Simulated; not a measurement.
BiClO:

```xyz
6
Lattice="3.8855 0.0000 0.0000 0.0000 3.8855 0.0000 0.0000 0.0000 7.3489" Properties=species:S:1:pos:R:3 pbc="T T T"
Bi    0.0000    1.9428    4.9308
Bi    1.9428    0.0000    2.4181
Cl    1.9428    0.0000    6.2671
Cl    0.0000    1.9428    1.0818
O     1.9428    1.9428    3.6745
O     0.0000    0.0000    3.6745
```

Base run:

- Program: an electronic-structure code
- Functional: LDA
- Potentials or basis: built-in PAW
- Cutoff: 420 eV (not typed: the program's choice for these potentials)
- k mesh: 7 × 7 × 4
- Occupations: fermi-dirac, width 0.05 eV
- Spin: no spin polarisation

Its results: band gap on the k mesh 2.49 eV, indirect (least direct gap 2.85 eV); pressure -3.1 GPa; largest force 0.120 eV/Å.

Task: The run is repeated on the same cell with these changes: functional from LDA to revPBE. What comes out?

Result: Band gap on the k mesh 2.70 eV, indirect (least direct gap 3.08 eV); pressure 6.3 GPa; largest force 0.411 eV/Å.

revPBE binds less tightly than LDA, so the same cell stands under more pressure.

Caveats: spin-orbit coupling is left out, which as a rule narrows the gap of such compounds by several tenths of an eV; the PAW data sets come from PBE, with cores solved anew for the run's functional, which leaves a small shift of forces and pressure.

Wall time of the runs with 6 atoms in the input: LDA band structure, 22 s; revPBE band structure, 31 s. They ran on 2 threads of Intel Xeon at 2.5 GHz (Skylake/Cascade Lake). Launch command: `dft run input.yaml --threads 2 --pin off --max-ram 5632MiB --backend cpu --events-out ev --progress --plain --runs-dir out`. Each time covers all that its run computed. The hosts were shared, and the program was a development build.
